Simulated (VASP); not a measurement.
LaGe3Rh:

```xyz
5
Lattice="-2.2161 2.2161 5.0507 2.2161 -2.2161 5.0507 2.2161 2.2161 -5.0507" Properties=species:S:1:pos:R:3 pbc="T T T"
La    0.0000    0.0000    5.8455
Ge    2.2161    0.0000    3.4539
Ge    0.0000    2.2161    3.4539
Ge    0.0000    0.0000    0.0038
Rh    0.0000    0.0000    2.4130
```

The cell is a database's computed one.

```yaml
Program: VASP 6.6.1
Task: relaxation of cell and atoms
Functional: PBEsol
Potentials_or_basis: VASP PAW PBE potentials, release 64 (La, Ge_d, Rh_pv)
Cutoff: 600 eV
k_mesh: 12 × 12 × 12
Occupations: gaussian, width 0.1 eV
Spin: no spin polarisation
```

At the start: pressure -2.4 GPa; volume 19.84 Å³/atom.

Question: How do energy, volume and symmetry change on relaxing?

Answer: Over 12 steps the energy falls by 3.5 meV/atom and the volume is 19.39 Å³/atom (-2.3 %); space group I4mm (No. 107, to 0.05 Å).

The path:
```
step  energy change (eV)  largest force (eV/Å)  pressure (GPa)  volume (Å³)
   1              0.0000                0.0744           -2.45        99.22
   2              0.0005                0.1314            2.73        94.93
   3             -0.0171                0.0470            0.02        97.04
   4             -0.0171                0.0455           -0.04        97.09
   5             -0.0173                0.0299           -0.05        97.06
   6             -0.0174                0.0217           -0.05        97.03
   7             -0.0174                0.0232           -0.04        97.02
   8             -0.0175                0.0052            0.05        96.92
   9             -0.0175                0.0076            0.03        96.95
  10             -0.0175                0.0027           -0.01        96.98
  11             -0.0175                0.0048           -0.02        96.99
  12             -0.0175                0.0032            0.00        96.96
```

Final structure:
```xyz
5
Lattice="-2.1995 2.1995 5.0108 2.1995 -2.1995 5.0108 2.1995 2.1995 -5.0108" Properties=species:S:1:pos:R:3 pbc="T T T"
La    2.1995    2.1995    0.7965
Ge    2.1995    0.0000    3.4265
Ge    0.0000    2.1995    3.4265
Ge    0.0000    0.0000    0.0006
Rh    0.0000    0.0000    2.3895
```

Caveat: the PAW data sets were made with another functional, which shifts forces and pressure a little.

Time and hardware: the PBEsol cell relaxation behind this (5 atoms in its input) took 1.7 h of wall time on one MPI rank of Intel Xeon Platinum 8488C (Sapphire Rapids). Launch command: `mpirun -np 1 vasp_std > vasp.out`. The host was shared with other jobs, which can slow a run.
